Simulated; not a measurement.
A run of the program is set up as follows.

input.yaml

```yaml
crystal:
  lattice:
    - [-2.063, 2.063, 7.173]
    - [2.063, -2.063, 7.173]
    - [2.063, 2.063, -7.173]
  atoms:
    - { symbol: Th, position: [0.75, 0.25, 0.5] }
    - { symbol: Th, position: [0.0, 0.0, 0.0] }
    - { symbol: Si, position: [0.5835, 0.5835, 0.0] }
    - { symbol: Si, position: [0.3335, 0.8335, 0.5] }
    - { symbol: Si, position: [0.1665, 0.6665, 0.5] }
    - { symbol: Si, position: [0.4165, 0.4165, 0.0] }
hamiltonian:
  xc: lda
  pseudopotentials: { kind: paw }
  hubbard: { sites: [{ species: Th, l: f, u_eff: 3.0 }] }
kpoints:
  mp_grid: { grid: [7, 7, 7] }
scf:
  occupations: { method: fermi_dirac, width: 0.05 }
output:
  forces: true
  stress: true
  eigenvalues: true
```

Potentials or basis: built-in PAW.

Launch:

```sh
$ dft run input.yaml --threads 2 --pin off --max-ram 5632MiB --backend cpu --events-out ev --progress --plain --runs-dir out
```

Problem. What does it give for the pressure?

Solution. -1.9 GPa.

Problem. Predict the band gap on the k mesh.

Solution. None (metal or under the smearing width).

Problem. What does it give for the largest force?

Solution. 0.019 eV/Å.

Forces on the atoms (eV/Å):
```
Th   0.000  0.000  0.000
Th   0.000  0.000  0.000
Si   0.000  0.000 -0.019
Si   0.000  0.000 -0.019
Si   0.000  0.000  0.019
Si   0.000  0.000  0.019
```

Caveat: the magnetic or orbital state may not be the lowest; spin-orbit coupling is left out, which moves the levels of the heavy elements; U without spin polarisation on a metal has little footing; the PAW data sets come from PBE, with cores solved anew for the run's functional, which leaves a small shift of forces and pressure; the U is typed as a test and isn't derived for this compound.

Time and hardware: the LDA+U single point behind this (6 atoms in its input) took 6.2 s of wall time on 2 threads of Arm Neoverse V2, with a peak memory of 0.57 GiB. The host was shared, and the program was a development build.
